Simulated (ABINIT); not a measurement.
The system is CePd3.

```
Ce Pd
1.0
     4.13871    0.00000    0.00000
     0.00000    4.13871    0.00000
     0.00000    0.00000    4.13871
Ce Pd
1 3
Direct
  0.00000 0.00000 0.00000
  0.50000 0.50000 0.00000
  0.00000 0.50000 0.50000
  0.50000 0.00000 0.50000
```

The cell comes from a database or a generator and needn't be the stable form of this composition.

```yaml
Program: ABINIT 10.8.3 (patched build)
Task: relaxation of cell and atoms
Functional: PBE
Potentials_or_basis: JTH PAW PBE v2.0
Cutoff: 599 eV
k_mesh: 5 × 5 × 5
Occupations: fermi-dirac, width 0.05 eV
Spin: collinear spin, ferromagnetic start
Starting_moments: "[1.0, 0.0, 0.0, 0.0] μB"
```

At the start: pressure 3.2 GPa; volume 17.72 Å³/atom.

Task: Where does the relaxation end?

Result: Over 4 steps the energy falls by 4.0 meV/atom and the volume is 18.14 Å³/atom (+2.3 %); space group Pm-3m (No. 221, to 0.05 Å); moment 0.00 μB per cell.

The path:
```tsv
step	energy change (eV)	largest force (eV/Å)	pressure (GPa)	volume (Å³)
1	0.0000	0.0000	3.18	70.89
2	-0.0107	0.0000	1.79	71.58
3	-0.0161	0.0000	0.09	72.50
4	-0.0161	0.0000	0.00	72.56
```

Final structure:
```xyz
4
Lattice="4.1709 0.0000 0.0000 0.0000 4.1709 0.0000 0.0000 0.0000 4.1709" Properties=species:S:1:pos:R:3 pbc="T T T"
Ce    0.0000    0.0000    0.0000
Pd    2.0854    2.0854    0.0000
Pd    0.0000    2.0854    2.0854
Pd    2.0854    0.0000    2.0854
```

Caveat: the magnetic or orbital state may not be the lowest; small starting moments can end in a higher magnetic state in this program; without U or exact exchange the f levels are misplaced, which can close gaps and shift moments and volumes.

Timing: the PBE cell relaxation behind this (4 atoms in its input) needed 25 min of wall time on one thread of Arm Neoverse V2. Command: `abinit run.abi > log 2>&1`. The host was shared, so the time is rough.
